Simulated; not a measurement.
H2O on a (001) slab of PtS2 (P-3m1 (No. 164)), 3 planes, outer planes S (top) and S (bottom), 1 a cell of 44.5 Å², relaxed and still whole (its atoms last):

```yaml
crystal:
  lattice:
    - [7.16662, 0.00000, 0.00000]
    - [-3.58331, 6.20647, 0.00000]
    - [0.00000, 0.00000, 20.41274]
  atoms:
    - { symbol: S, position: [0.33333, 0.16667, 0.39191] }
    - { symbol: S, position: [0.33333, 0.66667, 0.39191] }
    - { symbol: S, position: [0.83333, 0.16667, 0.39191] }
    - { symbol: S, position: [0.83333, 0.66667, 0.39191] }
    - { symbol: Pt, position: [0.00055, 0.99970, 0.45124] }
    - { symbol: Pt, position: [0.00012, 0.50031, 0.45179] }
    - { symbol: Pt, position: [0.49970, 0.99994, 0.45176] }
    - { symbol: Pt, position: [0.50009, 0.49989, 0.45165] }
    - { symbol: S, position: [0.16606, 0.33190, 0.51094] }
    - { symbol: S, position: [0.16602, 0.83402, 0.51147] }
    - { symbol: S, position: [0.66672, 0.33330, 0.51137] }
    - { symbol: S, position: [0.66812, 0.83398, 0.51081] }
    - { symbol: O, position: [0.33151, 0.67276, 0.63682] }
    - { symbol: H, position: [0.48227, 0.73355, 0.62470] }
    - { symbol: H, position: [0.26997, 0.51917, 0.62912] }
```

Level of theory: DFT PBE+D3(BJ), scalar-relativistic, plane waves, PAW. Plane waves to 420 eV, a k mesh through Γ of 3×3×1 on the computed 15-atom cell and Gaussian smearing (0.05 eV); no spin polarisation. A dipole correction removes the field between periodic images along c.

It binds with 0.20 eV a molecule against the clean slab and the free molecule (no zero-point or thermal terms); its shortest contact is H–S 2.60 Å. Take first-order desorption with no barrier to adsorption, no reaction on the face and an assumed prefactor of 10^13 s⁻¹.

Problem. How long does a molecule stay at 573 K?

Solution. τ = ν⁻¹·exp(E/k_BT) with k_BT = 0.0494 eV: E/k_BT = 4.1, so τ ≈ 6×10^-12 s. At about one hit a site a second (10⁻⁶ mbar) the coverage is near τ × 1 s⁻¹, so a layer needs more than atmospheric pressure.

Problem. Where does its peak lie in a desorption experiment heated at 2 K/s?

Solution. The peak obeys E/(k_B·T_p²) = (ν/β)·exp(−E/k_BT_p). Solving gives T_p ≈ 77 K (E/k_BT_p = 30.2). An error of 0.1 eV in E moves it by about 38 K, and larger molecules have larger prefactors, which lowers it.

Problem. Is this physisorption or chemisorption?

Solution. The tightest contact, H–S 2.60 Å, is 1.91 times the sum of covalent radii, and deformation and lateral interaction add up to 0.00 eV; under 0.01 e cross the plane between them. This is physisorption.

Wall-clock times, where recorded: PBE+D3(BJ) cell relaxation (3 atoms), 22 s on one thread; PBE+D3(BJ) single point (3 runs, 3 to 15 atoms), 5 to 29 s each on 2 threads; PBE+D3(BJ) relaxation (5 runs, 3 to 15 atoms), 19 s to 12 min each on 1 to 2 threads. They ran on various Arm Neoverse and Intel Xeon processors (where recorded). Launch command of the longest: `dft run input.yaml --threads 2 --pin off --max-ram 5120MiB --backend cpu --events-out ev --progress --plain --runs-dir out`. Each time covers all that its run computed. Some hosts were shared with other jobs. The program was a development build.
